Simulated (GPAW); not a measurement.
# TePb (Fm-3m) in GPAW: further runs

Aim: see how the results for TePb move with the level of theory and the settings. Levels: PBEsol, RPBE, revPBE, BLYP, PBE. Tasks: relaxation of cell and atoms, single point.

Program: GPAW 26.7.0. These are calculated values, not measurements. Logs are shortened: lines on timing, memory, paths and dates and some standing lists are left out, and cuts for length are marked. The log counts tension as positive stress, the text compression.

**1. The crystal as given**

It takes space group Fm-3m (No. 225, cubic). The conventional cell has a = 6.462 Å, b = 6.462 Å, c = 6.462 Å, α = 90.00°, β = 90.00°, γ = 90.00°. Around Pb (site symmetry m-3m) lie 6 Te at 3.23 Å. Around Te (site symmetry m-3m) lie 6 Pb at 3.23 Å.

**2. Relaxation of cell and atoms, PBEsol**

Contents of run.py:

```python
from ase import Atoms
from ase.filters import FrechetCellFilter
from ase.io import write
from ase.optimize import LBFGS
from gpaw import GPAW, PW, setup_paths

setup_paths.insert(0, '.')

atoms = Atoms(['Pb', 'Te'],
              cell=[[0.0, 3.231, 3.231],
                    [3.231, 0.0, 3.231],
                    [3.231, 3.231, 0.0]],
              scaled_positions=[[0.0, 0.0, 0.0],
                                [0.5, 0.5, 0.5]],
              pbc=True)

calc = GPAW(mode=PW(600),
            xc='PBEsol',
            kpts={'size': (7, 7, 7), 'gamma': True},
            occupations={'name': 'fermi-dirac', 'width': 0.05},
            nbands=19,
            convergence={'density': 1e-05, 'forces': 0.0001},
            maxiter=150,
            txt='gpaw.txt')
atoms.calc = calc
opt = LBFGS(FrechetCellFilter(atoms), trajectory='relax.traj', logfile='-')
done = opt.run(fmax=0.01, steps=60)
calc.write('gs.gpw')
write('result.traj', atoms)
print('Converged:', done)
print('Cell:', atoms.cell.cellpar().round(4))
print('Volume:', round(atoms.get_volume(), 4))
print(atoms.get_scaled_positions().round(5))
```

Potentials or basis: PAW data sets generated in the run's folder for this functional, pw.

Started as:

```console
$ gpaw-setup -f PBEsol Pb Te
$ OMP_NUM_THREADS=1 python run.py
```

gpaw.txt:

```text
__  _  _
 | _ |_)|_||  |
 |__||  | ||/\| - 26.7.0

Input parameters:
  mode=PW(ecut=600.0),
  convergence={'density': 1e-05, 'forces': 0.0001},
  kpts=MonkhorstPack(size=(7, 7, 7), gamma=True),
  maxiter=150,
  nbands=19,
  occupations=Occupations(name='fermi-dirac', width=0.05),
  xc=XC(name='PBEsol')

Diagonalizing LCAO Hamiltonian
Converting LCAO to pw mode

                 Te

       Pb

Atoms  # Å, Bohr magnetons
|   | symbol |        x |        y |        z |    initial magnetic moments |
|---|--------|----------|----------|----------|-----------------------------|
| 0 |     Pb | 0.000000 | 0.000000 | 0.000000 | ( 0.0000,  0.0000,  0.0000) |
| 1 |     Te | 3.231000 | 3.231000 | 3.231000 | ( 0.0000,  0.0000,  0.0000) |

Unit cell  # Å
| periodic |        x |        y |        z |  lengths |    angles |
|----------|----------|----------|----------|----------|-----------|
|      yes | 0.000000 | 3.231000 | 3.231000 | 4.569324 | 60.000000 |
|      yes | 3.231000 | 0.000000 | 3.231000 | 4.569324 | 60.000000 |
|      yes | 3.231000 | 3.231000 | 0.000000 | 4.569324 | 60.000000 |

Number of symmetries: 48
Symmetry operations  # r_c * U_cc + t_c -> r_c
|    | kind |            matrix            |
|----|------|------------------------------|
|  0 |  σ   |  1, 0, 0,  1, 0,-1,  1,-1, 0 |
|  1 |  C2  |  1, 0, 0,  1,-1, 0,  1, 0,-1 |
|  2 |  E   |  1, 0, 0,  0, 1, 0,  0, 0, 1 |
|  3 |  σ   |  1, 0, 0,  0, 0, 1,  0, 1, 0 |
|  4 |  C4  |  1, 0,-1,  1, 0, 0,  1,-1, 0 |
|  5 |  S6  |  1, 0,-1,  1,-1, 0,  1, 0, 0 |
|  6 |  σ   |  1, 0,-1,  0, 1,-1,  0, 0,-1 |
|  7 |  C3  |  1, 0,-1,  0, 0,-1,  0, 1,-1 |
|  8 |  S6  |  1,-1, 0,  1, 0, 0,  1, 0,-1 |
|  9 |  C4  |  1,-1, 0,  1, 0,-1,  1, 0, 0 |
| 10 |  C3  |  1,-1, 0,  0,-1, 1,  0,-1, 0 |
| 11 |  σ   |  1,-1, 0,  0,-1, 0,  0,-1, 1 |
| 12 |  σ   |  0, 1, 0,  1, 0, 0,  0, 0, 1 |
| 13 |  C4  |  0, 1, 0,  0, 1,-1, -1, 1, 0 |
| 14 |  C3  |  0, 1, 0,  0, 0, 1,  1, 0, 0 |
| 15 |  S6  |  0, 1, 0, -1, 1, 0,  0, 1,-1 |
| 16 |  C2  |  0, 1,-1,  1, 0,-1,  0, 0,-1 |
| 17 |  σ   |  0, 1,-1,  0, 1, 0, -1, 1, 0 |
| 18 |  S4  |  0, 1,-1,  0, 0,-1,  1, 0,-1 |
| 19 |  C4  |  0, 1,-1, -1, 1, 0,  0, 1, 0 |
| 20 |  C3  |  0, 0, 1,  1, 0, 0,  0, 1, 0 |
| 21 |  σ   |  0, 0, 1,  0, 1, 0,  1, 0, 0 |
| 22 |  S6  |  0, 0, 1,  0,-1, 1, -1, 0, 1 |
| 23 |  C4  |  0, 0, 1, -1, 0, 1,  0,-1, 1 |
| 24 |  S4  |  0, 0,-1,  1, 0,-1,  0, 1,-1 |
| 25 |  C3  |  0, 0,-1,  0, 1,-1,  1, 0,-1 |
| 26 |  C2  |  0, 0,-1,  0,-1, 0, -1, 0, 0 |
| 27 |  S6  |  0, 0,-1, -1, 0, 0,  0,-1, 0 |
| 28 |  S4  |  0,-1, 1,  1,-1, 0,  0,-1, 0 |
| 29 |  C4  |  0,-1, 1,  0, 0, 1, -1, 0, 1 |
| 30 |  C2  |  0,-1, 1,  0,-1, 0,  1,-1, 0 |
| 31 |  σ   |  0,-1, 1, -1, 0, 1,  0, 0, 1 |
| 32 |  C3  |  0,-1, 0,  1,-1, 0,  0,-1, 1 |
| 33 |  S6  |  0,-1, 0,  0, 0,-1, -1, 0, 0 |
[... 179 lines left out ...]
Fermi level: 5.880
Eigenvalues  # (at kpt = [0.000, 0.000, 0.000])
| band index |      eig [eV] | occ [0-2] |
|------------|---------------|-----------|
|          0 |       -11.134 |     2.000 |
|        ... |               |           |
|          2 |       -11.119 |     2.000 |
|          3 |       -11.119 |     2.000 |
|          4 |       -11.119 |     2.000 |
|          5 |        -6.512 |     2.000 |
|          6 |        -0.049 |     2.000 |
|          7 |         4.149 |     2.000 |
[... 9 lines left out ...]
|         17 |        13.012 |     0.000 |
|         18 |        13.548 |     0.000 |

Gap: 0.927 eV
Transition (v -> c):
  (s=0, k=19, n=9, [0.43, 0.43, 0.43]) -> (s=0, k=19, n=10, [0.43, 0.43, 0.43])
No difference between direct/indirect transitions

Stress tensor  # eV/Ang^3
|        x |        y |        z |
|----------|----------|----------|
| 0.004375 | 0.000000 | 0.000000 |
| 0.000000 | 0.004375 | 0.000000 |
| 0.000000 | 0.000000 | 0.004375 |

Forces  # eV/Ang
|        x |        y |        z |
|----------|----------|----------|
| -0.00000 | -0.00000 | -0.00000 |  # Pb   0
|  0.00000 |  0.00000 | -0.00000 |  # Te   1

Interpolating wave functions to new cell

                 Te

       Pb

Atoms  # Å, Bohr magnetons
|   | symbol |         x |         y |         z |    initial magnetic moments |
|---|--------|-----------|-----------|-----------|-----------------------------|
| 0 |     Pb | -0.000000 | -0.000000 | -0.000000 | ( 0.0000,  0.0000,  0.0000) |
| 1 |     Te |  3.227596 |  3.227596 |  3.227596 | ( 0.0000,  0.0000,  0.0000) |

Unit cell  # Å
| periodic |        x |         y |         z |  lengths |    angles |
|----------|----------|-----------|-----------|----------|-----------|
|      yes | 0.000000 |  3.227596 |  3.227596 | 4.564510 | 60.000000 |
|      yes | 3.227596 | -0.000000 |  3.227596 | 4.564510 | 60.000000 |
|      yes | 3.227596 |  3.227596 | -0.000000 | 4.564510 | 60.000000 |

Number of symmetries: 48
Symmetry operations  # r_c * U_cc + t_c -> r_c
|    | kind |            matrix            |
|----|------|------------------------------|
|  0 |  σ   |  1, 0, 0,  1, 0,-1,  1,-1, 0 |
|  1 |  C2  |  1, 0, 0,  1,-1, 0,  1, 0,-1 |
|  2 |  E   |  1, 0, 0,  0, 1, 0,  0, 0, 1 |
|  3 |  σ   |  1, 0, 0,  0, 0, 1,  0, 1, 0 |
|  4 |  C4  |  1, 0,-1,  1, 0, 0,  1,-1, 0 |
|  5 |  S6  |  1, 0,-1,  1,-1, 0,  1, 0, 0 |
|  6 |  σ   |  1, 0,-1,  0, 1,-1,  0, 0,-1 |
|  7 |  C3  |  1, 0,-1,  0, 0,-1,  0, 1,-1 |
|  8 |  S6  |  1,-1, 0,  1, 0, 0,  1, 0,-1 |
|  9 |  C4  |  1,-1, 0,  1, 0,-1,  1, 0, 0 |
| 10 |  C3  |  1,-1, 0,  0,-1, 1,  0,-1, 0 |
| 11 |  σ   |  1,-1, 0,  0,-1, 0,  0,-1, 1 |
| 12 |  σ   |  0, 1, 0,  1, 0, 0,  0, 0, 1 |
| 13 |  C4  |  0, 1, 0,  0, 1,-1, -1, 1, 0 |
| 14 |  C3  |  0, 1, 0,  0, 0, 1,  1, 0, 0 |
| 15 |  S6  |  0, 1, 0, -1, 1, 0,  0, 1,-1 |
| 16 |  C2  |  0, 1,-1,  1, 0,-1,  0, 0,-1 |
| 17 |  σ   |  0, 1,-1,  0, 1, 0, -1, 1, 0 |
| 18 |  S4  |  0, 1,-1,  0, 0,-1,  1, 0,-1 |
| 19 |  C4  |  0, 1,-1, -1, 1, 0,  0, 1, 0 |
| 20 |  C3  |  0, 0, 1,  1, 0, 0,  0, 1, 0 |
| 21 |  σ   |  0, 0, 1,  0, 1, 0,  1, 0, 0 |
| 22 |  S6  |  0, 0, 1,  0,-1, 1, -1, 0, 1 |
| 23 |  C4  |  0, 0, 1, -1, 0, 1,  0,-1, 1 |
| 24 |  S4  |  0, 0,-1,  1, 0,-1,  0, 1,-1 |
| 25 |  C3  |  0, 0,-1,  0, 1,-1,  1, 0,-1 |
| 26 |  C2  |  0, 0,-1,  0,-1, 0, -1, 0, 0 |
| 27 |  S6  |  0, 0,-1, -1, 0, 0,  0,-1, 0 |
| 28 |  S4  |  0,-1, 1,  1,-1, 0,  0,-1, 0 |
| 29 |  C4  |  0,-1, 1,  0, 0, 1, -1, 0, 1 |
| 30 |  C2  |  0,-1, 1,  0,-1, 0,  1,-1, 0 |
| 31 |  σ   |  0,-1, 1, -1, 0, 1,  0, 0, 1 |
| 32 |  C3  |  0,-1, 0,  1,-1, 0,  0,-1, 1 |
| 33 |  S6  |  0,-1, 0,  0, 0,-1, -1, 0, 0 |
[... 177 lines left out ...]
Fermi level: 5.918
Eigenvalues  # (at kpt = [0.000, 0.000, 0.000])
| band index |      eig [eV] | occ [0-2] |
|------------|---------------|-----------|
|          0 |       -11.098 |     2.000 |
|        ... |               |           |
|          2 |       -11.083 |     2.000 |
|          3 |       -11.083 |     2.000 |
|          4 |       -11.083 |     2.000 |
|          5 |        -6.497 |     2.000 |
|          6 |         0.000 |     2.000 |
|          7 |         4.178 |     2.000 |
[... 9 lines left out ...]
|         17 |        13.066 |     0.000 |
|         18 |        13.590 |     0.000 |

Gap: 0.923 eV
Transition (v -> c):
  (s=0, k=19, n=9, [0.43, 0.43, 0.43]) -> (s=0, k=19, n=10, [0.43, 0.43, 0.43])
No difference between direct/indirect transitions

Stress tensor  # eV/Ang^3
|         x |         y |         z |
|-----------|-----------|-----------|
|  0.003541 | -0.000000 | -0.000000 |
| -0.000000 |  0.003541 |  0.000000 |
| -0.000000 |  0.000000 |  0.003541 |

Forces  # eV/Ang
|       x |       y |        z |
|---------|---------|----------|
| 0.00000 | 0.00000 |  0.00000 |  # Pb   0
| 0.00000 | 0.00000 | -0.00000 |  # Te   1

Interpolating wave functions to new cell

                 Te

       Pb

Atoms  # Å, Bohr magnetons
|   | symbol |         x |         y |         z |    initial magnetic moments |
|---|--------|-----------|-----------|-----------|-----------------------------|
| 0 |     Pb | -0.000000 | -0.000000 | -0.000000 | ( 0.0000,  0.0000,  0.0000) |
| 1 |     Te |  3.213426 |  3.213426 |  3.213426 | ( 0.0000,  0.0000,  0.0000) |

Unit cell  # Å
| periodic |        x |         y |         z |  lengths |    angles |
|----------|----------|-----------|-----------|----------|-----------|
|      yes | 0.000000 |  3.213426 |  3.213426 | 4.544471 | 60.000000 |
|      yes | 3.213426 | -0.000000 |  3.213426 | 4.544471 | 60.000000 |
|      yes | 3.213426 |  3.213426 | -0.000000 | 4.544471 | 60.000000 |

Number of symmetries: 48
Symmetry operations  # r_c * U_cc + t_c -> r_c
|    | kind |            matrix            |
|----|------|------------------------------|
|  0 |  σ   |  1, 0, 0,  1, 0,-1,  1,-1, 0 |
|  1 |  C2  |  1, 0, 0,  1,-1, 0,  1, 0,-1 |
|  2 |  E   |  1, 0, 0,  0, 1, 0,  0, 0, 1 |
|  3 |  σ   |  1, 0, 0,  0, 0, 1,  0, 1, 0 |
|  4 |  C4  |  1, 0,-1,  1, 0, 0,  1,-1, 0 |
|  5 |  S6  |  1, 0,-1,  1,-1, 0,  1, 0, 0 |
|  6 |  σ   |  1, 0,-1,  0, 1,-1,  0, 0,-1 |
|  7 |  C3  |  1, 0,-1,  0, 0,-1,  0, 1,-1 |
|  8 |  S6  |  1,-1, 0,  1, 0, 0,  1, 0,-1 |
|  9 |  C4  |  1,-1, 0,  1, 0,-1,  1, 0, 0 |
| 10 |  C3  |  1,-1, 0,  0,-1, 1,  0,-1, 0 |
| 11 |  σ   |  1,-1, 0,  0,-1, 0,  0,-1, 1 |
| 12 |  σ   |  0, 1, 0,  1, 0, 0,  0, 0, 1 |
| 13 |  C4  |  0, 1, 0,  0, 1,-1, -1, 1, 0 |
| 14 |  C3  |  0, 1, 0,  0, 0, 1,  1, 0, 0 |
| 15 |  S6  |  0, 1, 0, -1, 1, 0,  0, 1,-1 |
| 16 |  C2  |  0, 1,-1,  1, 0,-1,  0, 0,-1 |
| 17 |  σ   |  0, 1,-1,  0, 1, 0, -1, 1, 0 |
| 18 |  S4  |  0, 1,-1,  0, 0,-1,  1, 0,-1 |
| 19 |  C4  |  0, 1,-1, -1, 1, 0,  0, 1, 0 |
| 20 |  C3  |  0, 0, 1,  1, 0, 0,  0, 1, 0 |
| 21 |  σ   |  0, 0, 1,  0, 1, 0,  1, 0, 0 |
| 22 |  S6  |  0, 0, 1,  0,-1, 1, -1, 0, 1 |
| 23 |  C4  |  0, 0, 1, -1, 0, 1,  0,-1, 1 |
| 24 |  S4  |  0, 0,-1,  1, 0,-1,  0, 1,-1 |
| 25 |  C3  |  0, 0,-1,  0, 1,-1,  1, 0,-1 |
| 26 |  C2  |  0, 0,-1,  0,-1, 0, -1, 0, 0 |
| 27 |  S6  |  0, 0,-1, -1, 0, 0,  0,-1, 0 |
| 28 |  S4  |  0,-1, 1,  1,-1, 0,  0,-1, 0 |
| 29 |  C4  |  0,-1, 1,  0, 0, 1, -1, 0, 1 |
| 30 |  C2  |  0,-1, 1,  0,-1, 0,  1,-1, 0 |
| 31 |  σ   |  0,-1, 1, -1, 0, 1,  0, 0, 1 |
| 32 |  C3  |  0,-1, 0,  1,-1, 0,  0,-1, 1 |
| 33 |  S6  |  0,-1, 0,  0, 0,-1, -1, 0, 0 |
[... 179 lines left out ...]
Fermi level: 6.079
Eigenvalues  # (at kpt = [0.000, 0.000, 0.000])
| band index |      eig [eV] | occ [0-2] |
|------------|---------------|-----------|
|          0 |       -10.949 |     2.000 |
|        ... |               |           |
|          2 |       -10.933 |     2.000 |
|          3 |       -10.933 |     2.000 |
|          4 |       -10.933 |     2.000 |
|          5 |        -6.436 |     2.000 |
|          6 |         0.206 |     2.000 |
|          7 |         4.299 |     2.000 |
[... 9 lines left out ...]
|         17 |        13.292 |     0.000 |
|         18 |        13.767 |     0.000 |

Gap: 0.904 eV
Transition (v -> c):
  (s=0, k=19, n=9, [0.43, 0.43, 0.43]) -> (s=0, k=19, n=10, [0.43, 0.43, 0.43])
No difference between direct/indirect transitions

Stress tensor  # eV/Ang^3
|         x |         y |         z |
|-----------|-----------|-----------|
| -0.000067 | -0.000000 |  0.000000 |
| -0.000000 | -0.000067 |  0.000000 |
|  0.000000 |  0.000000 | -0.000067 |

Forces  # eV/Ang
|       x |       y |        z |
|---------|---------|----------|
| 0.00000 | 0.00000 |  0.00000 |  # Pb   0
| 0.00000 | 0.00000 | -0.00000 |  # Te   1

# Writing to gs.gpw (mode='')
```

Run time: 46 s. Hardware: 1 thread of Arm Neoverse V2, shared host; peak memory 0.2 GiB.

Results:

```yaml
Free_energy: -8.5575 eV
Relaxed_volume: 33.18 Å³/atom
Relaxed_cell: a = 4.544 Å, b = 4.544 Å, c = 4.544 Å, α = 60.00°, β = 60.00°, γ = 60.00°
Space_group_after_relaxing_to_0.05_Å: Fm-3m (No. 225)
Energy_gained_by_relaxing: 1.2 meV/atom
Ionic_steps: 3
Pressure_after_relaxing: 0.0 GPa
```

Step by step:
| step | energy change (eV) | largest force (eV/Å) | pressure (GPa) | volume (Å³) |
| --- | --- | --- | --- | --- |
| 1 | 0.0000 | 0.0000 | -0.70 | 67.46 |
| 2 | -0.0008 | 0.0000 | -0.57 | 67.25 |
| 3 | -0.0023 | 0.0000 | 0.01 | 66.36 |

Final structure:
```
Pb Te
1.0
     0.00000    3.21343    3.21343
     3.21343    0.00000    3.21343
     3.21343    3.21343    0.00000
Pb Te
1 1
Direct
  0.00000 0.00000 0.00000
  0.50000 0.50000 0.50000
```

Levels at points of the mesh, in eV from the Fermi level:
| k point | band 6 | band 7 | band 8 | band 9 | band 10 | band 11 | band 12 | band 13 | band 14 | band 15 |
| --- | --- | --- | --- | --- | --- | --- | --- | --- | --- | --- |
| (0.00, 0.00, 0.00) | -12.52 | -5.87 | -1.78 | -1.78 | -1.78 | 3.69 | 3.69 | 3.69 | 5.38 | 5.38 |

Caveat: this odd mesh misses L, where the gap lies, so gap, dielectric constants and Born charges aren't listed; the real-space grid changes only in steps as the cell moves.

[end of part 1 of 2]
